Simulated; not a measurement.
Runs of the program on YSb. Symmetry: Fm-3m, No. 225, cubic system. The conventional cell has a = 6.190 Å, b = 6.190 Å, c = 6.190 Å, α = 90.00°, β = 90.00°, γ = 90.00°. Sb (site symmetry m-3m) is surrounded by 6 Y at 3.10 Å. Y (site symmetry m-3m) is surrounded by 6 Sb at 3.10 Å.

```tsv
level	U	cell	gap on the mesh (eV)	pressure (GPa)	relaxed volume (Å³/atom)
LDA	-	relaxed	-	0.0	27.85
LDA	-	relaxed to 2 GPa	-	2.0	-
LDA	-	relaxed to 30 GPa	-	30.0	-
PBE	-	relaxed	-	0.0	(b)
PBE+U	Y d U = 6 eV	relaxed	1.24	0.0	34.35
PBE+U	Y d U = 5 eV	relaxed	0.88	0.0	33.53
LDA	-	relaxed to 5 GPa	-	5.0	-
PBE+U	Y d U = 8 eV	relaxed	0.91	0.0	(a)
LDA	-	relaxed to 10 GPa	-	10.0	-
PBE+U	Y d U = 2 eV	relaxed	none	0.0	31.21
LDA	-	relaxed to 20 GPa	-	20.0	-
PBE+U	Y d U = 3 eV	relaxed	none	0.0	31.94
```

Alike in all rows: task relaxation of cell and atoms; potentials or basis all-electron LAPW, scalar-relativistic; no spin polarisation; k mesh 8 × 8 × 8; smearing fermi-dirac 0.05 eV; basis error allowed 0.001 eV/atom.

Task: Fill in the values left out.

Result: (a) 36.33; (b) 29.87.

Caveats: the volume moved by over 15 % (some runs); U is the effective U less J, on atomic orbitals that reach past the spheres (some runs); the U is typed as a test and isn't derived for this compound (some runs); spin-orbit coupling is left out, which moves the levels of the heavy elements (some runs); U without spin polarisation on a metal has little footing (some runs); the electronic state changed during the relaxation (some runs).

A k mesh can miss the band edges, and the runs leave out spin-orbit coupling on Sb, Y.

A gap of «none» marks a metal or a gap under the smearing width.

Wall times with 2 atoms in the input: PBE cell relaxation, 17 s; LDA cell relaxation (6 runs), 22 to 27 s each; PBE+U cell relaxation (5 runs), 28 to 41 s each. They ran on one thread of Arm Neoverse V2. Launch command: `dft run input.yaml --threads 1 --pin off --max-ram 3072MiB --backend cpu --events-out ev --progress --plain --runs-dir out`. This isn't a like-for-like benchmark. The hosts were shared, so the times are rough. The program was a development build.
